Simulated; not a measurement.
# CuPd (Cmmm): equation of state

How stiff is CuPd in PBEsol, and what volume does it want? The cell is scaled to several volumes.

Program: an electronic-structure code. These are calculated values, not measurements. Logs are shortened: lines on timing, memory, paths and dates and some standing lists are left out, and cuts for length are marked.

### Step 1. The crystal as given

Symmetry: Cmmm, No. 65, orthorhombic system. The conventional cell has a = 3.035 Å, b = 4.394 Å, c = 4.188 Å, α = 90.00°, β = 90.00°, γ = 90.00°. Pd (site symmetry mmm) has 4 Cu at 2.59 Å and 4 Pd at 2.67 Å as nearest neighbours. Cu (site symmetry mmm) has 4 Pd at 2.59 Å and 4 Cu at 2.67 Å as nearest neighbours.

The cell comes from a database or a generator and needn't be the stable form of this composition.

### Step 2. Equation of state, PBEsol

Potentials or basis: all-electron LAPW, scalar-relativistic.

No new run: the results of the series are fitted here.

Results:

```yaml
Equilibrium_volume: 13.23 Å³/atom
Bulk_modulus_at_fixed_shape_and_positions: 180 GPa
Pressure_derivative_of_the_bulk_modulus: 5.2
```

Energy against volume, from the lowest point:
```csv
volume (Å³/atom),energy (meV/atom)
13.123,0.00
13.402,0.84
13.682,7.78
13.961,20.06
14.240,37.04
14.519,58.10
14.798,82.74
```

Caveat: the cell was scaled at fixed shape and fractional positions, which overstates the stiffness of a crystal with free parameters, most of all of layers and chains.

Time and hardware: the PBEsol equation of state behind this (2 atoms in its input) took 5.6 min on one thread of Arm Neoverse V1. The host was shared, so the time is rough. The program was a development build.
